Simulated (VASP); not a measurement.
Li2O:

```
CELL_PARAMETERS angstrom
0.00000 2.32685 2.32685
2.32685 0.00000 2.32685
2.32685 2.32685 0.00000
ATOMIC_POSITIONS crystal
O 0.98517 0.00708 0.01581
Li 0.25708 0.23474 0.27505
Li 0.75130 0.73998 0.75352
```

The cell comes from a database or a generator and needn't be the stable form of this composition.

The cell isn't the ideal one: atoms moved at random, drawn with an rms of 0.05 Å.

```yaml
Program: VASP 6.6.1
Task: relaxation of the atoms
Functional: HSE03
Potentials_or_basis: VASP PAW PBE potentials, release 54 (O, Li)
Cutoff: 500 eV
k_mesh: 5 × 5 × 5
Occupations: gaussian, width 0.05 eV
Spin: no spin polarisation
```

At the start: pressure -3.5 GPa; volume 8.40 Å³/atom.

Task: Where does the relaxation end?

Result: Over 6 steps the energy falls by 6.2 meV/atom; space group Fm-3m (No. 225, to 0.05 Å).

Step by step:
```tsv
step	energy change (eV)	largest force (eV/Å)	pressure (GPa)
1	0.0000	0.3068	-3.52
2	-0.0069	0.2627	-3.60
3	-0.0150	0.1697	-3.73
4	-0.0163	0.1351	-3.76
5	-0.0185	0.0278	-3.80
6	-0.0186	0.0044	-3.80
```

Final structure:
```
O Li
1.0
     0.00000    2.32685    2.32685
     2.32685    0.00000    2.32685
     2.32685    2.32685    0.00000
O Li
1 2
Direct
  0.98517 0.00708 0.01581
  0.23525 0.25706 0.26569
  0.73490 0.75710 0.76607
```

Caveat: the k mesh is coarse (spacing up to 0.47 Å⁻¹), so the values aren't converged, least of all with exact exchange; the PAW data sets were made with another functional, which shifts forces and pressure a little.

Timing: the HSE03 relaxation behind this (3 atoms in its input) took 10 min (wall time) on one MPI rank of Intel Xeon Platinum 8488C (Sapphire Rapids). Command: `mpirun -np 1 vasp_std > vasp.out`. The host was shared, so the time is rough.
